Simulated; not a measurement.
Here is a calculation.

Contents of input.yaml:

```yaml
crystal:
  lattice:
    - [3.6801875022, 0.0, 0.0]
    - [-1.8400937511, 3.1871358676, 0.0]
    - [0.0, 0.0, 6.02366704]
  atoms:
    - { symbol: As, position: [0.3333333333, 0.6666666667, 0.25] }
    - { symbol: As, position: [0.6666666667, 0.3333333333, 0.75] }
    - { symbol: Ti, position: [0.0, 0.0, 0.0] }
    - { symbol: Ti, position: [0.0, 0.0, 0.5] }
hamiltonian:
  xc: pbe
  pseudopotentials: { kind: paw }
kpoints:
  mp_grid: { grid: [8, 8, 5] }
scf:
  occupations: { method: gaussian, width: 0.018 }
output:
  forces: true
  stress: true
  eigenvalues: true
```

Potentials or basis: built-in PAW.

Run with:

```sh
$ dft run input.yaml --threads 2 --pin off --max-ram 5632MiB --backend cpu --events-out ev --progress --plain --runs-dir out
```

Estimate the band gap on the k mesh.

none (metal or under the smearing width).

What does it give for the pressure?

1.1 GPa.

Stress tensor (GPa, compression positive):
```
0.51 0.00 0.00
0.00 0.51 0.00
0.00 0.00 2.15
```
